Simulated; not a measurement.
**NaTaO3: Quadrupolar parameters**

The cell is a Materials Project structure (computed, not necessarily an observed phase) whose atoms were relaxed with PBE, the cell held.

Space group Pnma (No. 62); a = 5.5200, b = 7.7747, c = 5.4539 Å.

```
site  Wyckoff  site symmetry       x       y       z
  Na       4c            .m.  0.9731  0.7500  0.9955
  Ta       4b             -1  0.0000  0.5000  0.5000
  O9       8d              1  0.7899  0.4631  0.2091
 O17       4c            .m.  0.5150  0.7500  0.0721
```

One atom of each set is listed.

Computed with an electronic-structure code: DFT, PBE, plane waves and PAW, scalar-relativistic, 420 eV cutoff, Γ-centred 4×3×4 k-points, Fermi–Dirac smearing 0.02 eV.

V_zz is the principal component of the electric field gradient with the largest magnitude, η = (V_xx − V_yy)/V_zz and C_Q = eQV_zz/h. ν_Q = 3|C_Q|/[2I(2I − 1)].

²³Na: I = 3/2, Q = 104.0 mb; ¹⁸¹Ta: I = 7/2, Q = 3170 mb; ¹⁷O: I = 5/2, Q = -25.58 mb. Nuclear quadrupole moments: year-2017 set (Pyykkö).

Question: What field gradients does the calculation give at each kind of site?

Answer: 

```
site  atoms                                               first shell  C_Q (MHz)     η  ν_Q (MHz)
  Na      4               8 O at 2.37–2.71 Å; also 2 O at 3.02–3.10 Å      -1.51  0.81      0.755
  Ta      4                                        6 O at 1.98–1.99 Å        146  0.42       10.4
  O9      8  2 Ta at 1.99 Å, 1 Na at 2.39 Å; also 3 Na at 2.70–3.26 Å     -0.989  0.33      0.148
 O17      4  2 Ta at 1.98 Å, 1 Na at 2.37 Å; also 3 Na at 2.56–3.10 Å      -1.00  0.24      0.150
```

At this cell the principal stresses reach 5 GPa in size with PBE, which can matter for small gradients. Without spin–orbit coupling the gradients at and beside Ta can be off by some per cent, at some sites by more. With these PAW files V_zz is typically within 2 to 3 % of all-electron values, but misses above 10 % occur on Ta.

The run behind this (20 atoms in its input) took 85 s (wall time) on one thread of Arm Neoverse V1. Launch command: `dft run input.yaml --threads 1 --pin off --max-ram 3072MiB --backend cpu --events-out ev --progress --plain --runs-dir out`. The host was shared, so the time is rough. The program was a development build.
